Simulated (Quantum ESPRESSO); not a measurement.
# TlBr under changes of volume

One of the cells (31.522 Å³/atom); the others are scaled copies at fixed shape and fractional positions:

```
Tl Br
1.0
     3.98000    0.00000    0.00000
     0.00000    3.98000    0.00000
     0.00000    0.00000    3.98000
Tl Br
1 1
Cartesian
  0.0000 0.0000 0.0000
  1.9900 1.9900 1.9900
```

* Program: Quantum ESPRESSO 7.5
* Functional: LDA
* Potentials or basis: GBRV 1.5 LDA
* Cutoff: 612 eV
* Density cutoff: 4898 eV
* k mesh: 7 × 7 × 7
* Occupations: fermi-dirac, width 0.05 eV
* Spin: no spin polarisation

```tsv
volume (Å³/atom)	energy over the lowest point (meV/atom)	pressure (GPa)	gap on the mesh (eV)
29.631	0.00	-1.5	2.06
30.262	6.57	-2.1	2.08
30.892	?	?	?
31.522	25.09	-2.9	2.13
32.153	36.67	-3.3	2.16
32.783	49.49	-3.6	2.18
33.414	63.42	-3.8	2.20
```

**Question.** What does the run at 30.892 Å³/atom give?

**Answer.** Energy over the lowest point 14.99 meV/atom; pressure -2.5 GPa; gap on the mesh 2.11 eV.

Worked out: A Birch-Murnaghan fit of order 3 (a polynomial in V^(-2/3)) to the other rows has no minimum within the range. It gives 15.00 meV/atom at 30.892 Å³/atom, against the run's 14.99, and -dE/dV = -2.4 GPa, against -2.5. A straight line through the other rows of the gap, of slope 1.2 eV per unit of ln V (its deformation potential), gives 2.11 eV, against the run's 2.11.

Energies are extrapolated to zero smearing.

Caveats: spin-orbit coupling is left out, which as a rule narrows the gap of such compounds by several tenths of an eV; an odd mesh through Γ misses points on the zone boundary, where band edges often lie.

Run times: 7 timed runs behind this (LDA single point; inputs of 2 atoms) took 8.1 to 11 s of wall time each (median 10 s), on 2 MPI ranks of Arm Neoverse V2. Launch command: `OMP_NUM_THREADS=1 mpirun -n 2 pw.x -nk 2 -in pw.in > pw.out`. The hosts were shared, so the times are rough.
